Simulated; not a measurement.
GaN: from supercell energies to defect levels (Mn on the Ga site)

Level of theory: DFT r2SCAN, scalar-relativistic, plane waves, PAW. Run with 500 eV cutoff, 2×2×2 k-mesh, shifted by half a step, Gaussian smearing of 0.01 eV, collinear spin.

Host crystal, relaxed:

```yaml
crystal:
  lattice:
    - [3.18310, 0.00000, 0.00000]
    - [-1.59155, 2.75664, 0.00000]
    - [0.00000, 0.00000, 5.18358]
  atoms:
    - { symbol: Ga, position: [0.66667, 0.33333, 0.49911] }
    - { symbol: Ga, position: [0.33333, 0.66667, 0.99911] }
    - { symbol: N, position: [0.66667, 0.33333, 0.87589] }
    - { symbol: N, position: [0.33333, 0.66667, 0.37589] }
```

The Mn on the Ga site was set at (0.667, 0.333, 0.499) of the host cell, in a supercell of 36 sites (409 Å³), relaxed at fixed cell in each charge q, from a start with the atoms near it displaced at random. The host's Kohn–Sham gap is 2.35 eV and its static dielectric constant 9.9 (mean). For each charge: the supercell's free energy over the neutral one with q electrons exchanged at the valence band top, F(q) − F(0) + qE_v; the image-charge term; and the term that aligns the potential far from the defect with the host's.

With moments and this functional the run may sit in a state above the lowest one.

| q | F(q) − F(0) + qE_v (eV) | image charge (eV) | alignment (eV) |
| --- | --- | --- | --- |
| 0 | 0.000 | 0.000 | 0.000 |
| -1 | 1.298 | 0.279 | -0.116 |

Question: Add the terms and find the levels between neighbouring charges, ε(q/q′) = [A(q′) − A(q)]/(q − q′), with and without the two corrections.

Answer: A(q): 0.000 eV for 0, 1.461 eV for -1.
```tsv
level	corrected (eV over E_v)	uncorrected (eV)
(0/-1)	1.46	1.30
```

As a check, a point charge in a simple cubic cell of this volume has q²αe²/(2εL) = 0.278 q² eV (e² = 14.40 eV Å, α = 2.837, L = 7.43 Å); the shape of the real cell and the anisotropy of ε can change it somewhat. The term grows as q², so it pushes donor levels down and acceptor levels up.

Question: Which of these charges is lowest with the Fermi level at the valence band top, at mid-gap and at the conduction band bottom?

Answer: The line A(q) + qE_F that lies lowest gives the charge: 0 at E_F = 0.00 eV, 0 at E_F = 1.18 eV, -1 at E_F = 2.35 eV. Charges beyond those computed could lie lower near the band edges.

Question: The neutral defect forms at 1.34 eV with atoms taken from and returned to the elements. What are the formation energies at those three Fermi levels, and what share of sites would hold the defect at 1200 K with E_F at mid-gap, if the host still stood at that temperature?

Answer: E_f = E_f(0) + A(q) + qE_F = 1.34, 1.34, 0.45 eV. In the dilute limit the share is exp(−E_f/k_BT) = exp(−1.345/0.1034) = 2.2×10⁻⁶, leaving out degeneracy and vibrational entropy. Both elements stand at their elemental potentials, a limit that the host or competing compounds often put out of reach. The small cell and the narrow Kohn–Sham gap leave errors of tenths of an eV or more, which change the share by orders of magnitude.

Cost: 3 runs of about 110 core-minutes in all, on Intel Xeon Processor @ 2.50GHz (Skylake/Cascade Lake) (shared hosts).